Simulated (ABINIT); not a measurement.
A run of ABINIT 10.8.3 (patched build) is set up as follows.

File run.abi:

```
# Datasets: one volume each
ndtset 7
scalecart1 3*0.9795861087
scalecart2 3*0.9864848297
scalecart3 3*0.9932883884
scalecart4 3*1.0000000000
scalecart5 3*1.0066227096
scalecart6 3*1.0131594038
scalecart7 3*1.0196128224

# Pseudopotentials
pp_dirpath "./"
pseudos "Zr.upf, N.upf, C.upf"

# Structure
acell 3*1.0 Angstrom
rprim
     1.6449827980     0.9497312612     5.3726182906
    -1.6449827980     0.9497312612     5.3726182906
     0.0000000000    -1.8994625224     5.3726182906
ntypat 3
znucl 40 7 6
natom 4
typat 1 1 2 3
xred
     0.2509327400     0.2509327400     0.2509327400
     0.7490672600     0.7490672600     0.7490672600
     0.5000000000     0.5000000000     0.5000000000
     0.0000000000     0.0000000000     0.0000000000

# Plane-wave basis
ecut 42.0

# k points
kptopt 1
ngkpt 9 9 9
nshiftk 1
shiftk 0.0 0.0 0.0

# Exchange and correlation
ixc -116133

# Bands and occupations
nband 21
occopt 3
tsmear 0.05 eV

# SCF cycle
nstep 100
tolvrs 1.0e-10

# Output
iomode 3
prtwf 0
prtden 0
prteig 0
prtebands 0
enunit 2
```

Potentials or basis: PseudoDojo NC SR PBEsol v0.4.1 standard.

Run with:

```sh
$ mpirun --bind-to none -np 4 abinit run.abi > log 2>&1
```

(1) Predict the pressure derivative of the bulk modulus.

(2) Predict the bulk modulus at fixed shape and positions.

(3) What does it give for the equilibrium volume?

Answers

(1) 4.2.

(2) 253 GPa.

(3) 12.30 Å³/atom.

Caveat: pressures at fixed basis lie under the slope of the energies; the cell was scaled at fixed shape and fractional positions, which overstates the stiffness of a crystal with free parameters, most of all of layers and chains.

The PBEsol equation of state behind this (4 atoms in its input) took 17 min of wall time on 4 MPI ranks of Arm Neoverse V2. The host was shared with other jobs.
